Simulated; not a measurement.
Density of states of Li$_{2}$O (Fm-3m, a = 4.626 Å, b = 4.626 Å, c = 4.626 Å, α = 90.00°, β = 90.00°, γ = 90.00°), in states per eV and primitive cell, averaged over bins of 0.5 eV. Level of theory: DFT PBE, scalar-relativistic, plane waves, PAW.

Cutoff 420 eV; k points 8×8×8 on the computed 3-atom cell (Γ-centred); Gaussian smearing, width 0.02 eV; no spin polarisation.

The cell is relaxed at this level. The states (both spins) are summed by tetrahedra on a 12×12×12 mesh at the self-consistent density. Energies are bin centres; the table starts no lower than −8 eV and ends at 6 eV, or lower where the solved bands end.

The gap is 4.98 eV at this level, with the zero inside it.

```csv
E − E_F (eV),total,O 2p,Li 2s,O 2s,Li 1s
-5.00,1.01,0.81,0.17,0.00,0.01
-4.50,1.94,1.61,0.23,0.02,0.02
-4.00,2.08,1.84,0.16,0.01,0.02
-3.50,3.52,3.29,0.11,0.01,0.01
-3.00,2.96,2.85,0.03,0.00,0.00
-2.50,0.50,0.49,0.00,0.00,0.00
-2.00,0.00,0.00,0.00,0.00,0.00
-1.50,0.00,0.00,0.00,0.00,0.00
-1.00,0.00,0.00,0.00,0.00,0.00
-0.50,0.00,0.00,0.00,0.00,0.00
0.00,0.00,0.00,0.00,0.00,0.00
0.50,0.00,0.00,0.00,0.00,0.00
1.00,0.00,0.00,0.00,0.00,0.00
1.50,0.00,0.00,0.00,0.00,0.00
2.00,0.00,0.00,0.00,0.00,0.00
2.50,0.02,0.00,0.00,0.00,0.00
3.00,0.22,0.01,0.06,0.02,0.01
3.50,0.52,0.04,0.20,0.06,0.02
4.00,0.72,0.08,0.29,0.07,0.02
4.50,0.85,0.10,0.31,0.06,0.01
5.00,0.89,0.11,0.35,0.04,0.01
5.50,0.56,0.08,0.26,0.02,0.00
```

The columns after the total are the Löwdin projections on the occupied valence shells of the potentials. The rest of the total lies in shells that are empty in the free atom, which aren't projected, and between the atoms.

Cost: 3 timed runs behind this took 3.3 to 39 s of wall time each, on one thread of Arm Neoverse V1 (where recorded). Among them: PBE single point, 17 s. Some hosts were shared, so the times are rough. The program was a development build.
